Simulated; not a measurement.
Calculated quadrupolar parameters for Sr7ZrSi6O21

The cell is a Materials Project structure (computed, not necessarily an observed phase), atoms as given.

```
Sr Zr Si O
1.0
     6.80568    3.92926    3.28603
    -6.80568    3.92926    3.28603
     0.00000   -7.85852    3.28603
Sr Zr Si O
7 1 6 21
Direct
  0.62844 0.75052 0.15176
  0.84824 0.37156 0.24949
  0.50000 0.50000 0.50000
  0.37156 0.24949 0.84824
  0.15176 0.62844 0.75052
  0.24949 0.84824 0.37156
  0.75052 0.15176 0.62844
  0.00000 0.00000 0.00000
  0.92697 0.81712 0.54200
  0.54200 0.92697 0.81712
  0.18288 0.45800 0.07303
  0.45800 0.07303 0.18288
  0.81712 0.54200 0.92697
  0.07303 0.18288 0.45800
  0.74509 0.45536 0.71479
  0.01223 0.68139 0.45817
  0.98323 0.12481 0.24218
  0.12481 0.24218 0.98323
  0.71479 0.74509 0.45536
  0.45817 0.01223 0.68139
  0.28521 0.25490 0.54464
  0.45536 0.71479 0.74509
  0.31861 0.54183 0.98777
  0.01678 0.87519 0.75782
  0.68139 0.45817 0.01223
  0.25490 0.54464 0.28521
  0.87519 0.75782 0.01678
  0.75782 0.01678 0.87519
  0.00000 0.00000 0.50000
  0.54183 0.98777 0.31861
  0.00000 0.50000 0.00000
  0.98777 0.31861 0.54183
  0.54464 0.28521 0.25490
  0.50000 0.00000 0.00000
  0.24218 0.98323 0.12481
```

Atoms are numbered from 1 in the order listed; like atoms form one site, named after its first atom.

Level of theory: DFT, r2SCAN, plane waves and PAW, scalar-relativistic, 500 eV cutoff, Γ-centred 3×3×3 k-points, Fermi–Dirac smearing 0.02 eV.

V_zz is the principal component of the electric field gradient with the largest magnitude, η = (V_xx − V_yy)/V_zz and C_Q = eQV_zz/h. ν_Q = 3|C_Q|/[2I(2I − 1)].

⁸⁷Sr: I = 9/2, Q = 305.0 mb; ⁹¹Zr: I = 5/2, Q = -176.0 mb; ¹⁷O: I = 5/2, Q = -25.58 mb. Nuclear quadrupole moments: year-2017 set (Pyykkö).

| site | atoms (order as listed) | first shell | C_Q (MHz) | η | ν_Q (MHz) |
| --- | --- | --- | --- | --- | --- |
| Sr1 | 1, 2, 4, 5, 6, 7 | 5 O at 2.46–2.66 Å | -46.5 | 0.70 | 1.94 |
| Sr3 | 3 | 6 O at 2.56 Å | 19.4 | 0.00 | 0.809 |
| Zr | 8 | 6 O at 2.11 Å | -10.6 | 0.00 | 1.60 |
| O15 | 15, 19, 21, 22, 26, 33 | 1 Si at 1.61 Å; also 3 Sr at 2.50–3.26 Å | -2.48 | 0.29 | 0.372 |
| O16 | 16, 20, 23, 25, 30, 32 | 1 Si at 1.63 Å; also 3 Sr at 2.46–2.66 Å | -2.36 | 0.24 | 0.354 |
| O17 | 17, 18, 24, 27, 28, 35 | 1 Si at 1.65 Å, 1 Zr at 2.11 Å, angle 144°; also 1 Sr at 2.65 Å | -2.92 | 0.05 | 0.438 |
| O29 | 29, 31, 34 | 2 Si at 1.68 Å, angle 180°; also 4 Sr at 3.07–3.30 Å | -5.37 | 0.19 | 0.805 |

An axis of threefold or higher order runs through Sr3 and Zr, so V_zz lies along it and η is zero. At O15 and O16 V_zz points along its bond to Si (within 5°) in each case. At O17 V_zz points along the shorter of its two bonds, to Si (within 1°). At O29 V_zz points along the line of its two bonds (within 2°).

Si has no stable isotope with a ground-state quadrupole moment in the table, so these sites are left out.

The largest force is 0.4 eV/Å, so the atoms aren't at the calculated equilibrium and relaxing them would move these values. Without spin–orbit coupling (the program notes it for Sr and Zr) the gradients can shift by some per cent, and by up to a factor of two, as the program warns.

The run behind this (35 atoms in its input) needed 43 s of wall time on one thread of AMD EPYC 9R45 (Zen 5). Launch command: `dft run input.yaml --threads 1 --pin off --max-ram 2560MiB --backend cpu --events-out ev --progress --plain --runs-dir out`. The host was shared, and the program was a development build.
